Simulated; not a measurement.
CaZn: what symmetry allows forces and stress to be

```
Ca Zn
1.0
     4.02996    0.00000    0.00000
    -2.01498    3.49004    0.00000
     0.00000    0.00000    4.71402
Ca Zn
1 1
Direct
  0.00000 0.00000 0.96536
  0.66667 0.33333 0.53464
```

Level of theory: DFT PBE, scalar-relativistic, plane waves, PAW.

Cutoff 420 eV; k points 12×12×8 on the computed 2-atom cell (Γ-centred); Gaussian smearing, width 0.10 eV; no spin polarisation.

This distorted cell has space group P3m1, with 6 operations.

Question: Without a calculation: in which directions can each atom feel a force?

Answer: A force must be left unchanged by every operation that keeps its atom in place, so it lies in the space that those operations leave fixed. Atoms that the group maps onto each other feel forces of one size.
| atom | site symmetry | operations at the site | equivalent to atom | allowed force (Cartesian) |
| --- | --- | --- | --- | --- |
| Ca1 | 3m. | 6 | 1 | along (0.00, 0.00, 1.00) |
| Zn2 | 3m. | 6 | 2 | along (0.00, 0.00, 1.00) |

That leaves 2 independent force components of 6, tied by 1 condition that the forces sum to zero, so 1 remains. A relaxation in this cell that keeps the symmetry moves the atoms in these directions alone.

Question: And the stress tensor?

Answer: It must be invariant under the point group, which leaves 2 independent components: yz, xz, xy vanish; xx = yy.

Question: Do the computed values obey this?

Answer: Yes. Forces (eV/Å):
```
Ca1  0.000  0.000  0.495
Zn2  0.000  0.000 -0.495
```

Stress (GPa, compression positive, xx yy zz yz xz xy): -1.92 -1.92 -3.36 0.00 0.00 0.00. The program imposes the same operations on density, forces and stress, so this confirms the analysis and is no independent test of the calculation.

The PBE single point behind this (2 atoms in its input) needed 10 s of wall time on one thread (processor not recorded). The program was a development build.
